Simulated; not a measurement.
## How MgO makes room for isovalent impurities on Mg

Calculated with a plane-wave PAW code (scalar-relativistic, PAW set soft_2), PBE, not measured. One Mg atom in a supercell of 32 atoms is replaced by an element of the same valence, at the host's cell, and the atoms relax from the perfect sites. The crystal:

```cif
data_structure
_symmetry_space_group_name_H-M 'Fm-3m'
_symmetry_Int_Tables_number 225
_cell_length_a 4.2536
_cell_length_b 4.2536
_cell_length_c 4.2536
_cell_angle_alpha 90.000
_cell_angle_beta 90.000
_cell_angle_gamma 90.000
_cell_volume 76.96
loop_
_atom_site_label
_atom_site_type_symbol
_atom_site_symmetry_multiplicity
_atom_site_Wyckoff_symbol
_atom_site_fract_x
_atom_site_fract_y
_atom_site_fract_z
_atom_site_occupancy
Mg1 Mg 4 a 0.00000 0.00000 0.00000 1
O1 O 4 b 0.50000 0.00000 0.00000 1
```

r is the ionic radius for 6-fold coordination (Shannon 1976; Mg: 0.72 Å), d the mean distance to the 6 O around the site (2.13 Å in the host), and E the energy that the cell gains by relaxing. Runs that failed or are kept aside for tests aren't shown.

```csv
impurity,r (Å),d (Å),E (eV)
Zn,0.74,2.15,0.04
Cd,0.95,?,?
Ca,1.00,2.23,0.63
Hg,1.02,2.28,1.65
Sr,1.18,2.29,2.09
Pb,1.19,2.33,3.03
```

Problem. What bond length does the trend give for Cd, and what did the calculation find?

Solution. A straight line d = a + b r through the 5 complete rows: the means are r = 1.026 and d = 2.256 Å; the sum of (r − mean)² is 0.1331 and that of (r − mean)(d − mean) is 0.0482, so b = 0.36 and a = 1.88 Å. The rows lie within 0.03 Å of it. For Cd the line gives 2.23 Å; the calculation gave 2.24 Å. At the radius of Mg itself the line gives 2.15 Å, against 2.13 Å in the host. The bonds take up about 36 % of the difference in radius; the lattice around the impurity holds them back.

Problem. Does the gain follow the square of the size difference?

Solution. An elastic picture has E grow as (r − r(Mg))². The best factor is 12.1 eV/Å², which follows the rows (R² = 0.86; worst Hg, 1.09 against 1.65 eV) and gives 0.64 eV for Cd; the calculation gave 0.81 eV.

Caveats: atoms kept the symmetry of the start, so a distorted state could lie lower; small supercell, so strains of neighbouring images add up.

Cost: 12 of the runs behind this (inputs of 2 to 32 atoms) took 0.57 to 8.6 s of wall time each (median 4.3 s), on 8 threads of Arm Neoverse V1. For example: PBE single point (2 runs, 32 atoms), 1.2 to 2.1 s each; PBE cell relaxation (2 runs, 2 atoms), 1.7 to 1.8 s each; PBE relaxation (6 runs, 32 atoms), 6.5 to 8.6 s each. Launch command: `dft run input.yaml --threads 8 --pin off --max-ram 16384MiB --backend cpu --events-out ev --progress --plain --runs-dir out`. The times give a sense of scale, and aren't a controlled comparison. The machines were shared, so the times are rough. The program was a development build.
